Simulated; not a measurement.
Starting structure of a cell relaxation (symmetry kept):

```yaml
crystal:
  lattice:
    - [4.45100, 0.00000, 0.00000]
    - [-2.22550, 3.85468, 0.00000]
    - [0.00000, 0.00000, 8.14600]
  atoms:
    - { symbol: Ca, position: [0.00000, 0.00000, 0.00000] }
    - { symbol: Ca, position: [0.00000, 0.00000, 0.50000] }
    - { symbol: Cu, position: [0.33333, 0.66667, 0.25000] }
    - { symbol: Cu, position: [0.66667, 0.33333, 0.75000] }
    - { symbol: Sb, position: [0.33333, 0.66667, 0.75000] }
    - { symbol: Sb, position: [0.66667, 0.33333, 0.25000] }
```

Level of theory: DFT r2SCAN, scalar-relativistic, plane waves, PAW.

Plane waves to 500 eV, a k mesh through Γ of 9×9×6 on the computed 6-atom cell and Gaussian smearing (0.10 eV); no spin polarisation.

Task: What does it relax to?

Result: The volume rises by 0.07 Å³/atom to 23.36 Å³/atom, and the energy falls by 0.8 meV/atom. Final structure:
```cif
data_structure
_symmetry_space_group_name_H-M 'P6_3/mmc'
_symmetry_Int_Tables_number 194
_cell_length_a 4.4320
_cell_length_b 4.4320
_cell_length_c 8.2403
_cell_angle_alpha 90.000
_cell_angle_beta 90.000
_cell_angle_gamma 120.000
_cell_volume 140.18
loop_
_atom_site_label
_atom_site_type_symbol
_atom_site_symmetry_multiplicity
_atom_site_Wyckoff_symbol
_atom_site_fract_x
_atom_site_fract_y
_atom_site_fract_z
_atom_site_occupancy
Ca1 Ca 2 a 0.00000 0.00000 0.00000 1
Cu1 Cu 2 c 0.33333 0.66667 0.25000 1
Sb1 Sb 2 d 0.33333 0.66667 0.75000 1
```

Timing: the r2SCAN cell relaxation behind this (6 atoms in its input) took 77 s (wall time) on one thread (processor not recorded). The program was a development build.
